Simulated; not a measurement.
Relaxation of ScAl

The calculation used DFT PBE, scalar-relativistic, plane waves, PAW. (420 eV cutoff, 12×12×12 k-mesh, Gaussian smearing of 0.10 eV, no spin polarisation)

What was changed: biaxial strain in the a-b plane, c and atoms relaxed: +6.0 %.

Input:

```yaml
crystal:
  lattice:
    - [3.5818453805, 0.0, 0.0]
    - [0.0, 3.5818453805, 0.0]
    - [0.0, 0.0, 3.2574518366]
  atoms:
    - { symbol: Sc, position: [0.5, 0.5, 0.5] }
    - { symbol: Al, position: [0.0, 0.0, 0.0] }
basis:
  ecutwfc: 420
kpoints:
  mp_grid: { grid: [12, 12, 12] }
hamiltonian:
  xc: pbe
scf:
  occupations: { method: gaussian, width: 0.1 }
output:
  forces: true
  stress: true
  eigenvalues: true
relax:
  adjacent_minimum: "off"
  f_tol: 0.008
  max_steps: 40
  cell: { stress_tol: 0.05, fix: [a, b, gamma] }
```

F is the free energy. Steps run on the plane waves of an earlier cell, but the last one, and at times one on the way, on a freshly chosen basis, so a repeated geometry can differ a little in energy. The held parts of the cell keep their stress, so P needn't end at zero.

Steps:

```
step F − F(1) (eV) largest force component (eV/Å) V (Å³/atom) P (GPa)
   1         0.0000                           0.000       20.896    -5.00
   2        -0.0143                           0.000       20.194    -2.76
   3        -0.0144                           0.000       20.239    -2.92
   4        -0.0141                           0.000       20.239    -2.93
```

Relaxed structure:

```
CELL_PARAMETERS angstrom
3.58185 0.00000 0.00000
0.00000 3.58185 0.00000
0.00000 0.00000 3.15505
ATOMIC_POSITIONS crystal
Sc 0.50000 0.50000 0.50000
Al 0.00000 0.00000 0.00000
```

It takes space group P4/mmm (No. 123, tetragonal). Conventional cell: a = 3.582 Å, b = 3.582 Å, c = 3.155 Å, α = 90.00°, β = 90.00°, γ = 90.00°. Sc (site symmetry 4/mmm) has 8 Al at 2.98 Å and 2 Sc at 3.16 Å as nearest neighbours. Around Al (site symmetry 4/mmm) lie 8 Sc at 2.98 Å and 2 Al at 3.16 Å.

The run converged. The run took of the order of 17 core-seconds.